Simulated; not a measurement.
YSb:

```xyz
2
Lattice="0.0000 3.0950 3.0950 3.0950 0.0000 3.0950 3.0950 3.0950 0.0000" Properties=species:S:1:pos:R:3 pbc="T T T"
Sb    0.0000    0.0000    0.0000
Y     3.0950    3.0950    3.0950
```

Base run:

| Item | Value |
| --- | --- |
| Program | unnamed code |
| Functional | PBEsol |
| Potentials or basis | all-electron LAPW, scalar-relativistic |
| Cutoff | 182 eV |
| Density cutoff | 730 eV |
| Basis error allowed | 0.001 eV/atom |
| k mesh | 8 × 8 × 8 |
| Occupations | fermi-dirac, width 0.05 eV |
| Spin | no spin polarisation |

Its results: pressure -2.1 GPa.

After a change of settings the same cell gave: pressure -1.2 GPa. Which change was it?
A. k mesh from 8 × 8 × 8 to 6 × 6 × 6
B. potentials or basis from all-electron LAPW, scalar-relativistic to all-electron LAPW, non-relativistic
C. functional from PBEsol to LDA
D. k mesh from 8 × 8 × 8 to 5 × 5 × 5; occupations from fermi-dirac, width 0.05 eV to fermi-dirac, width 0.03 eV

B.

Caveats: relativity is left out, which matters for the heavier elements (some runs).

Not every run made on this cell is shown here.

Time and hardware: 13 timed runs behind this (inputs of 2 atoms) took 2.9 to 19 s of wall time each (median 5.2 s), on 1 to 2 threads of various AMD EPYC, Arm Neoverse and Intel Xeon processors. The hosts were shared, and the program was a development build.
